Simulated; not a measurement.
Runs of the program on MnO2. It takes space group P-3m1 (No. 164, trigonal). Conventional cell: a = 2.857 Å, b = 2.857 Å, c = 4.601 Å, α = 90.00°, β = 90.00°, γ = 120.00°. Mn (site symmetry -3m) is surrounded by 6 O at 1.90 Å. O (site symmetry 3m) has 3 Mn at 1.90 Å as nearest neighbours. Measurements of this composition are mostly on another form, of space group No. 136.

```tsv
task	level	cutoff (eV)	gap on the mesh (eV)	pressure (GPa)	moment (μB)	V0 of scaled cells (Å³/atom)	B0 (GPa)	largest force (eV/Å)
band structure	PBEsol	418	0.75	-2.1	3.00	-	-	(b)
equation of state	LDA	-	-	-	-	10.39	226	-
equation of state	r2SCAN	-	-	-	-	10.79	(c)	-
equation of state	PBEsol	-	-	-	-	10.72	206	-
band structure	r2SCAN	418	1.96	(a)	3.00	-	-	0.09
band structure	LDA	417	0.45	-8.6	3.00	-	-	0.53
```

Alike in all rows: potentials or basis all-electron LAPW, scalar-relativistic; spin collinear, ferromagnetic start; cell as given; k mesh 11 × 11 × 6; smearing fermi-dirac 0.05 eV; basis error allowed 0.002 eV/atom.

Problem. Fill in the values left out.

Solution. (a) -0.9; (b) 0.16; (c) 209.

Caveats: a cell with one magnetic atom can't hold antiferromagnetic order, which such compounds often take (some runs); the cell was scaled at fixed shape and fractional positions, which overstates the stiffness of a crystal with free parameters, most of all of layers and chains (some runs).

Runs at the PBE level aren't shown here.

Wall time of the runs with 3 atoms in the input: PBEsol band structure, 1.7 min; LDA band structure, 1.7 min; r2SCAN band structure, 2 min; PBEsol equation of state, 5 min; LDA equation of state, 5.2 min; r2SCAN equation of state, 7.4 min. They ran on 4 threads of Intel Xeon at 2.5 GHz (Skylake/Cascade Lake). Each time covers all that its run computed. The hosts were shared with other jobs. The program was a development build.
